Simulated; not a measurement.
## TiAu under changes of volume

One of the cells (17.588 Å³/atom); the others are scaled copies at fixed shape and fractional positions:

```
Au Ti
1.0
     2.98648    0.00000    0.00000
    -1.49324    2.58636    0.00000
     0.00000    0.00000    4.55402
Au Ti
1 1
Direct
  0.33333 0.66667 0.50000
  0.00000 0.00000 0.00000
```

Measurements of this composition are mostly on another form, of space group No. 51.

* Program: an electronic-structure code
* Functional: HSE06
* Potentials or basis: built-in PAW
* Cutoff: 420 eV (not typed: the program's choice for these potentials)
* k mesh: 6 × 6 × 4
* Occupations: fermi-dirac, width 0.05 eV
* Spin: no spin polarisation

```csv
volume (Å³/atom),energy over the lowest point (meV/atom),pressure (GPa)
16.533,8.02,5.1
16.884,0.54,1.7
17.236,0.00,-1.2
17.588,5.69,-3.9
17.940,16.79,-6.2
18.291,?,?
18.643,53.00,-10.1
```

Problem. What does the run at 18.291 Å³/atom give?

Solution. Energy over the lowest point 32.77 meV/atom; pressure -8.3 GPa.

Worked out: A Birch-Murnaghan fit of order 3 (a polynomial in V^(-2/3)) to the other rows has its minimum at 17.09 Å³/atom with B0 = V·E''(V) = 144 GPa and B' = 4.9 at fixed shape and positions, which overstates the stiffness. It gives 32.73 meV/atom at 18.291 Å³/atom, against the run's 32.77, and -dE/dV = -8.3 GPa, against -8.3.

Energies are extrapolated to zero smearing.

Caveats: all runs use coarse meshes; the PAW data sets come from PBE, with cores solved anew for the run's functional, which leaves a small shift of forces and pressure; the thresholds are loose for stress.

Cost: 7 timed runs behind this (HSE06 single point; inputs of 2 atoms) needed 9.9 to 17 s of wall time each (median 14 s), on one NVIDIA H100 GPU, with 2 threads of AMD EPYC 7R13 (Zen 3). The hosts were shared, and the program was a development build.
